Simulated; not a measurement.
The system is SiC (Moissanite 3C).

```xyz
2
Lattice="0.0000 2.1790 2.1790 2.1790 0.0000 2.1790 2.1790 2.1790 0.0000" Properties=species:S:1:pos:R:3 pbc="T T T"
Si    0.0000    0.0000    0.0000
C     3.2685    3.2685    3.2685
```

Base run:

| Property | Result |
| --- | --- |
| Program | unnamed code |
| Functional | BLYP |
| Potentials or basis | all-electron LAPW, scalar-relativistic |
| Cutoff | 350 eV |
| Density cutoff | 1400 eV |
| Basis error allowed | 0.001 eV/atom |
| k mesh | 10 × 10 × 10 |
| Occupations | fermi-dirac, width 0.05 eV |
| Spin | no spin polarisation |

Its results: band gap on the k mesh 1.70 eV, indirect (least direct gap 4.82 eV); pressure 7.9 GPa.

**Question.** The run is repeated on the same cell with these changes: functional from BLYP to r2SCAN. What comes out?

**Answer.** Band gap on the k mesh 1.72 eV, indirect (least direct gap 5.06 eV); pressure -0.2 GPa.

Not every run made on this cell is shown here.

Wall-clock times with 2 atoms in the input: BLYP band structure, 11 s on one thread of Arm Neoverse V1; r2SCAN band structure, 20 s on one thread of Arm Neoverse N1. The times give a sense of scale, and aren't a controlled comparison. The hosts were shared, and the program was a development build.
